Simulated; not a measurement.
Structure from Materials Project entry mp-718 (possibly hypothetical), not relaxed further.

SnPd₃: DFT, PBE, PAW with the program's default frozen-core files, scalar-relativistic.

```yaml
crystal:
  lattice:
    - [4.00703442, 0.0, 0.0]
    - [0.0, 4.00703442, 0.0]
    - [0.0, 0.0, 4.00703442]
  atoms:
    - { symbol: Sn, position: [0.0, 0.0, 0.0] }
    - { symbol: Pd, position: [0.0, 0.5, 0.5] }
    - { symbol: Pd, position: [0.5, 0.5, 0.0] }
    - { symbol: Pd, position: [0.5, 0.0, 0.5] }
kpoints:
  mp_grid: { grid: [10, 10, 10] }
  band_path:
    path:
      - [0.0, 0.0, 0.0]
      - [0.0, 0.5, 0.0]
      - [0.5, 0.5, 0.0]
      - [0.0, 0.0, 0.0]
      - [0.5, 0.5, 0.5]
      - [0.0, 0.5, 0.0]
      - [0.5, 0.5, 0.5]
      - [0.5, 0.5, 0.0]
    npoints: 8
scf:
  occupations: { method: fermi_dirac, width: 0.03 }
hamiltonian:
  xc: pbe
  pseudopotentials: { kind: paw }
output:
  forces: true
  stress: true
  eigenvalues: true
  efg: { contact_densities: true }
  populations: true
  bader: true
  dos: { projected: true, de: 0.2, e_range: [-14, 8] }
```

Output:

```
Pd, Sn: output.efg is read without spin–orbit coupling, which moves field gradients at and beside such atoms by some per cent and up to a factor of two; PAW files take it under magnetization.noncollinear and magnetization.spin_orbit
Engine: dft
Pseudopotentials: kind: paw
Pseudopotential: Sn, paw, valence charge 14, recommended cutoff 420 eV (normal)
Pseudopotential: Pd, paw, valence charge 18, recommended cutoff 420 eV (normal)
Functional definition: PBE
  parameter kappa = 0.804
  parameter beta = 0.06672455060314922
  exchange = pbe_x(kappa = kappa, mu = beta*pi^2/3)
  correlation = pbe_c(beta = beta)
Crystal: 4 atoms, lattice volume = 64.338 Å³
Basis set: ecut = 420 eV, 1237 PW (Γ), exchange–correlation on 54×54×54 points (8 copies of the dense FFT grid, shifted against one another)
Bands: 41, of which v1, the nominal top of the filled ones, is band 34 counted from 1 (33 counted from 0)
Symmetry: 48 space group operations
Space group: Pm-3m (ITA 221), of the structure as read, at distance tolerance 4.0e-5 Å
k-points: 56 of 1000
Non-local potential: Sn, projectors of the file, l = 0: 2, l = 1: 2, l = 2: 2, l = 3: 2
Non-local potential: Pd, projectors of the file, l = 0: 2, l = 1: 2, l = 2: 2, l = 3: 1
PAW form: soft (Blöchl's): semilocal exchange-correlation on the pseudo side does not see the compensation charge
PAW one-centre angular grid: Sn, 590 points (default); XC on 64 Gauss nodes
PAW one-centre angular grid: Pd, 590 points (default); XC on 64 Gauss nodes
Initial density: superposition of atomic densities (neutral atoms: chi_scale 0, normalization atom), corrected by the library's trained network
Initial wavefunctions: pseudopotential atomic-orbital guess
Functional: x = pbe(κ = 0.804, μ = 0.2195149727645171), c = pbe(β = 0.06672455060314922)
SCF iter   1: F=—  HF=-26944.758460 eV  |F-HF|=—  |Δ(HF+E_count)|=         —  Δρ=3.18e-3  dr2=3.80e-3  ethr=1.77e-3  ⟨swp⟩=6.6  Hψ=9286  notcnv=0  defer=1
preconditioner: auto → Kerker (q_TF=auto, 2.754 Å⁻¹)  [metal: Δε(μ)=0.034 eV  Ē_g=12.715 eV  σ=0.030 eV  W_gap=0.27  n_scr=26 (ndim 8)  ℏωp=30.7 eV  f_vac=0.000  D(μ)=1.16/eV (n_scr^D=6)]
SCF iter   2: F=—  HF=-26944.758967 eV  |F-HF|=—  |Δ(HF+E_count)|=   5.08e-4  Δρ=1.64e-3  dr2=1.46e-3  ethr=5.59e-6  ⟨swp⟩=2.0  Hψ=3699  notcnv=0  defer=58
SCF iter   3: F=—  HF=-26944.758959 eV  |F-HF|=—  |Δ(HF+E_count)|=   8.26e-6  Δρ=3.28e-4  dr2=1.71e-4  ethr=2.15e-6  ⟨swp⟩=1.9  Hψ=2484  notcnv=0  defer=58
SCF iter   4: F=—  HF=-26944.758917 eV  |F-HF|=—  |Δ(HF+E_count)|=   4.26e-5  Δρ=1.05e-4  dr2=7.01e-6  ethr=2.52e-7  ⟨swp⟩=2.0  Hψ=2961  notcnv=0  defer=58
SCF iter   5: F=—  HF=-26944.758948 eV  |F-HF|=—  |Δ(HF+E_count)|=   3.13e-5  Δρ=2.63e-5  dr2=3.88e-7  ethr=1.03e-8  ⟨swp⟩=2.0  Hψ=3123  notcnv=0  defer=58
SCF iter   6: F=-26944.758948 eV  HF=-26944.758948 eV  |F-HF|=1.47e-8  |Δ(HF+E_count)|=   1.56e-8  Δρ=6.64e-6  dr2=2.93e-8  ethr=1.47e-10  ⟨swp⟩=8.9  Hψ=9956  notcnv=0
SCF 1 converged in 6 iterations: F = -26944.758948 eV  dr2 = 2.93e-8
  greatest PAW one-centre occupation: 0.999 electrons in one spin orbital (limit 2), on the Pd atom at site 1 (counted from 0), in its partial waves of l = 0
NSCF: frozen V_eff on 57 k-points
SCF converged after 6 iterations
Free energy (F): -26944.758948 eV
Harris-Foulkes:  -26944.758948 eV  (|F-HF|=1.47e-8)
Internal energy: -26944.755613 eV  (E = F + TS)
E sigma→0 (E₀):  -26944.757280 eV
Entropy (-TS):   -0.003335 eV (-0.834 meV/atom)
Fermi energy:    18.505666 eV
--- Per-component energies (eV) ---
  E_band       = -457.243560
  E_kinetic    = 1733.905388
  E_local      = -6163.756127  (includes V_loc(G=0)·N_el)
  E_nonlocal   = 620.792480
  E_hartree    = 2718.378683
  E_xc         = -889.967497
  E_vxc        = -733.226339  (∫ρ·V_xc dr)
  E_paw        = -15392.294077  (= ΣΔE_a)
  E_vpaw       = -1351.726896  (= ΣTr[D̂ρ^β])
  E_aug_tail   = 0.000586  (compensation charges beyond the density's cutoff)
  E_ewald      = -9571.815048
  E_smearing   = -0.003335  (= −TS)
  E_closure    = -0.000000  (closes the sum)
  Σ components = -26944.758948   (vs F -26944.758948, Δ=0.00e0)
--- Forces (eV/Å), atoms counted from 1 ---
  atom   1  Sn     0.00000000    -0.00000000     0.00000000
  atom   2  Pd     0.00000000    -0.00000000     0.00000000
  atom   3  Pd     0.00000000     0.00000000    -0.00000000
  atom   4  Pd     0.00000000    -0.00000000     0.00000000
  max |Σ_I F_I| component: 1.38e-28 eV/Å
--- Stress (GPa, compression-positive) ---
        3.837191      -0.000000       0.000000
       -0.000000       3.837191       0.000000
       -0.000000       0.000000       3.837191
  P = ⅓ Tr σ = 3.8372 GPa (38.372 kbar)
--- PAW observables at the nuclei: V_zz in 10²¹ V/m², potentials from the cell's mean, atoms counted from 1 ---
  atom   1  Sn V_zz =    +0.000000   η = 0.0000   by run symmetry: forbidden
            electrostatic potential = -8181.918108 V   contact ρ = 1236347.335176 e/Å³
  atom   2  Pd V_zz =    -7.921612   η = 0.0000   by run symmetry: allowed
            electrostatic potential = -7255.216389 V   contact ρ = 865643.769702 e/Å³
  atom   3  Pd V_zz =    -7.921612   η = 0.0000   by run symmetry: allowed
            electrostatic potential = -7255.216389 V   contact ρ = 865643.769702 e/Å³
  atom   4  Pd V_zz =    -7.921612   η = 0.0000   by run symmetry: allowed
            electrostatic potential = -7255.216389 V   contact ρ = 865643.769702 e/Å³
--- Band table (eV; the first three rows and the last of 56) ---
  k-point 0: bands = ["-65.5598", "-65.5228", "-65.5228", "-31.3966", "-31.3966", "-31.3966", "-31.3152", "-31.3152", "-31.3152", "-31.1392", "-31.1392", "-31.1392", "-2.8406", "-2.8406", "-2.8245", "-2.8245", "-2.8245", "8.3550", "13.3277", "14.2253", "14.2253", "14.2661", "14.2661", "14.2661", "16.4854", "16.4854", "16.4854", "17.5485", "17.5485", "18.0379", "18.3895", "18.3895", "18.3895", "18.4909", "18.4909", "18.4909", "22.5295", "25.9050", "25.9050", "27.6349", "27.6349"]
  k-point 1: bands = ["-65.5590", "-65.5236", "-65.5228", "-31.3941", "-31.3941", "-31.3930", "-31.3160", "-31.3160", "-31.3154", "-31.1434", "-31.1410", "-31.1410", "-2.8396", "-2.8370", "-2.8243", "-2.8236", "-2.8236", "8.4516", "13.3930", "14.1561", "14.2867", "14.2867", "14.2899", "14.3010", "16.3386", "16.3386", "16.4477", "17.3827", "17.5457", "17.9696", "17.9922", "17.9922", "18.0393", "18.4911", "19.0903", "19.0903", "22.8517", "25.8985", "25.9683", "27.6039", "27.6039"]
  k-point 2: bands = ["-65.5567", "-65.5259", "-65.5228", "-31.3869", "-31.3869", "-31.3827", "-31.3184", "-31.3184", "-31.3160", "-31.1550", "-31.1459", "-31.1459", "-2.8370", "-2.8276", "-2.8238", "-2.8214", "-2.8214", "8.7331", "13.5485", "13.9248", "14.3357", "14.3357", "14.3560", "14.5185", "16.0638", "16.0638", "16.3453", "16.8294", "17.5232", "17.5770", "17.5995", "17.5995", "17.7849", "18.4916", "19.9594", "19.9594", "23.1205", "25.8823", "26.3070", "27.2025", "27.2025"]
  k-point 55: bands = ["-65.5350", "-65.5350", "-65.5350", "-31.4206", "-31.4206", "-31.4206", "-31.3643", "-31.2440", "-31.2440", "-31.2440", "-31.1051", "-31.1051", "-2.8374", "-2.8374", "-2.8374", "-2.7874", "-2.7874", "10.2361", "14.0999", "14.0999", "14.0999", "15.5362", "15.5362", "15.5362", "16.0973", "16.0973", "16.0973", "16.6328", "16.6328", "16.6328", "16.8486", "16.8486", "18.1538", "18.1538", "18.1538", "19.2484", "19.3641", "23.3039", "23.3039", "23.3039", "32.2665"]
--- Löwdin populations: 4 sites ---
  site symbol       q [e]
     0     Sn     14.9753
     1     Pd     17.4097
     2     Pd     17.4097
     3     Pd     17.4097
  spilling = 0.011702 (of n_electrons = 68.000000)
--- Bader charges: 4 sites ---
  site symbol  charge [e]  shift [e]
     0     Sn      0.8708     0.0000
     1     Pd     -0.2903     0.0000
     2     Pd     -0.2903     0.0000
     3     Pd     -0.2903     0.0000
  estimated error of the sums over rays = 3.6e-4 e
```

populations.tsv:

```
# site	symbol	l	j	q
# orbitals = lowdin
# n_electrons = 68.000000
# spilling = 0.011702
0	Sn	0_5S	-	1.728986
0	Sn	1_5P	-	3.247512
0	Sn	2_4D	-	9.998781
1	Pd	0_4S	-	1.995402
1	Pd	1_4P	-	5.994958
1	Pd	2_4D	-	9.419302
2	Pd	0_4S	-	1.995402
2	Pd	1_4P	-	5.994958
2	Pd	2_4D	-	9.419302
3	Pd	0_4S	-	1.995402
3	Pd	1_4P	-	5.994958
3	Pd	2_4D	-	9.419302
```

bader_charges.tsv:

```
# site	symbol	x_ang	y_ang	z_ang	partial_charge_e	electrons	volume_ang3	relative_density_drop	shared_charge_e	partial_wave_shift_e
# quadrature_error_electrons = 3.6e-4
0	Sn	0.0000	0.0000	0.0000	0.87077	49.12923	15.46	-	0.87077	0.00000
1	Pd	0.0000	2.0035	2.0035	-0.29026	46.29026	16.29	-	-0.29026	0.00000
2	Pd	2.0035	2.0035	0.0000	-0.29026	46.29026	16.29	-	-0.29026	0.00000
3	Pd	2.0035	0.0000	2.0035	-0.29026	46.29026	16.29	-	-0.29026	0.00000
```

Spin polarisation is left out, and whether a magnetic state lies lower isn't shown here.

Timing: the run behind this (4 atoms in its input) took 22 s of wall time on one thread (processor not recorded). The program was a development build.
